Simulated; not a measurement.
Level of theory: DFT PBE, scalar-relativistic, plane waves, PAW. Settings: cutoff 420 eV, Γ-centred meshes spaced at most about 0.3 Å⁻¹, and about 0.25 Å⁻¹ or finer for metals (2π included), Gaussian smearing. No spin polarisation.

Temperature and zero-point effects are left out.

Compare these two cells of MoP2, each relaxed at this level.

A.

Space group I4/mcm (No. 140). a = 5.529 Å, b = 5.529 Å, c = 5.735 Å, α = 90.00°, β = 90.00°, γ = 90.00°
| atom | site | symmetry | x | y | z |
| --- | --- | --- | --- | --- | --- |
| Mo | 4a | 422 | 0.0000 | 0.0000 | 0.2500 |
| P | 8h | m.2m | 0.1429 | 0.3571 | 0.5000 |

B.

Space group Cmc2_1 (No. 36). a = 3.161 Å, b = 11.225 Å, c = 5.007 Å, α = 90.00°, β = 90.00°, γ = 90.00°
| atom | site | symmetry | x | y | z |
| --- | --- | --- | --- | --- | --- |
| Mo | 4a | m.. | 0.5000 | 0.5933 | 0.4984 |
| P | 4a | m.. | 0.5000 | 0.9306 | 0.3800 |
| P | 4a | m.. | 0.0000 | 0.7019 | 0.1966 |

**Question.** Which would you expect to be lower, and how large is the difference?

**Answer.** B is lower, by 244 meV/atom. A has space group I4/mcm (No. 140), 14.6 Å³/atom and no gap on its mesh; B has space group Cmc2_1 (No. 36), 14.8 Å³/atom and no gap. Counting P atoms around Mo (those within 1.25 times the shortest such distance or 1.15 times the sum of covalent radii), A has Mo 8 and B has Mo 7. A and B both hold P–P pairs. Origin: A, invented; B, reached from a Materials Project cell, among other starts.

Cells relaxed within their symmetry can be saddle points.
